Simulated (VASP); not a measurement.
TlBr in VASP 6.6.1, single-point calculation

INCAR

```
NBANDS = 17
LCHARG = .FALSE.
NSW = 0
LWAVE = .FALSE.
SIGMA = 0.02
ISMEAR = -1
ISIF = 2
PREC = Accurate
ALGO = Conjugate
GGA = PE
NELM = 120
ISYM = 0
EDIFF = 1E-7
LASPH = .TRUE.
LREAL = .FALSE.
ENCUT = 520
IBRION = -1
```

KPOINTS

```
KPOINTS created by Atomic Simulation Environment
0
Gamma
4 4 4
0 0 0
```

POSCAR

```
Tl Br
 1.0000000000000000
    -0.0000000000000000    3.3016900214661993    3.3016900214661993
     3.3016900214661993   -0.0000000000000000    3.3016900214661993
     3.3016900214661993    3.3016900214661993   -0.0000000000000000
 Tl  Br
   1   1
Cartesian
  0.0000000000000000 -0.0000000000000000  0.0000000000000000
  3.3016900214661993  3.3016900214661993  3.3016900214661993
```

The recommended PBE PAW datasets give the neutral cell 20 valence electrons.

Command

```
mpirun -np 1 vasp_std
```

Predict the outcome of this run.

It converged. Results: gap between bands v and c on the k mesh 2.05 eV; least direct gap on the k mesh 2.05 eV; pressure 1.5 GPa. Band v is the last that the valence electrons fill when counted band by band, and c is the next.

OSZICAR

```
N       E                     dE             d eps       ncg     rms           ort
DAV:   1     0.961940434098E+02    0.96194E+02   -0.10356E+04   612   0.108E+03
DAV:   2    -0.182256154557E+01   -0.98017E+02   -0.95149E+02   612   0.218E+02
DAV:   3    -0.579229534795E+01   -0.39697E+01   -0.39598E+01   612   0.376E+01
DAV:   4    -0.581843080182E+01   -0.26135E-01   -0.26133E-01   612   0.360E+00
DAV:   5    -0.581869368726E+01   -0.26289E-03   -0.26288E-03   612   0.343E-01
SDA:   6    -0.530276994600E+01    0.51592E+00   -0.26288E-03   612   0.113E+01   0.000E+00
CGA:   7    -0.557074789159E+01   -0.26798E+00   -0.26886E+00   612   0.795E-01  -0.140E-01
CGA:   8    -0.560077117091E+01   -0.30023E-01   -0.30147E-01   612   0.184E-01  -0.702E-03
CGA:   9    -0.560725912442E+01   -0.64880E-02   -0.64966E-02   612   0.195E-02  -0.641E-04
CGA:  10    -0.560791675225E+01   -0.65763E-03   -0.65671E-03   612   0.166E-03   0.908E-05
CGA:  11    -0.560797589853E+01   -0.59146E-04   -0.59213E-04   612   0.142E-04  -0.613E-06
CGA:  12    -0.560798139972E+01   -0.55012E-05   -0.55550E-05   612   0.255E-05  -0.394E-06
CGA:  13    -0.560798226050E+01   -0.86078E-06   -0.83508E-06   612   0.451E-06   0.389E-06
CGA:  14    -0.560798250128E+01   -0.24077E-06   -0.24827E-06   612   0.128E-06  -0.374E-07
SDA:  15    -0.560798253558E+01   -0.34305E-07   -0.95795E-07   612   0.151E-06  -0.118E-06
   1 F= -.56079825E+01 E0= -.56079825E+01  d E =-.141990E-11
```

On sound settings PBE gives a gap of 2.05 eV on its mesh and a pressure of 1.5 GPa for the intended cell.

Cost: the VASP run behind this (2 atoms in its input) took 30 s (wall time) on one MPI rank of Intel Xeon Platinum 8488C. The host was shared, so the time is rough.
